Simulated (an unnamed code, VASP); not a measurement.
## SiS2 in VASP and in the unnamed code

```
S Si
1.0
     5.87304    0.00000    0.00000
     0.00000    7.46455    0.00000
     0.00000    0.00000   32.14501
S Si
8 4
Direct
  0.18003 0.63375 0.44935
  0.68003 0.86625 0.44935
  0.19970 0.11758 0.45828
  0.69970 0.38242 0.45828
  0.81695 0.61758 0.54172
  0.31695 0.88242 0.54172
  0.83662 0.13375 0.55065
  0.33662 0.36625 0.55065
  0.34353 0.86385 0.47535
  0.84353 0.63615 0.47535
  0.67312 0.36385 0.52465
  0.17312 0.13615 0.52465
```

Change from the starting cell: strain along y -0.020, atoms relaxed.

Alike in both runs: functional PBE; dispersion D3(BJ); k mesh 4 × 4 × 1; occupations gaussian, width 0.02 eV; no spin polarisation.

The unnamed code relaxed the structure, and its values are those at the end. VASP's run is a single point on that final structure, the one shown.

```csv
,VASP,unnamed code
version,VASP 6.6.1,unnamed code
potentials or method,"VASP PAW PBE potentials, release 64 (S, Si)","scalar-relativistic, plane waves, PAW"
plane-wave cutoff (eV),520,420
valence electrons in the cell,64,64
```

|  | VASP | unnamed code | unnamed code less VASP |
| --- | --- | --- | --- |
| gap on the k mesh at the Fermi level (eV) | 3.28 | 3.26 | -0.023 |
| least direct gap on the mesh (eV) | 3.42 | 3.40 | -0.025 |
| rms of the force components (eV/Å) | 0.023 | 0.004 | -0.0189 |

The unnamed code warned: «stress_scf_threshold_loose».

How long it took:

|  | VASP | unnamed code |
| --- | --- | --- |
| wall time | not given | 77 s |
| run on | 1 core | 2 threads |
| processor | Intel Xeon 6975P-C (Granite Rapids) | not recorded |
| launch command | `mpirun -np 1 vasp_std > vasp.out` | `dft run input.yaml --threads 2 --pin off --max-ram 6144MiB --backend cpu --events-out ev --progress --plain --runs-dir out` |

Each run was timed once on a shared host, so it is rough. The unnamed code's time covers its whole relaxation, of 5 steps. The unnamed code was a development build.
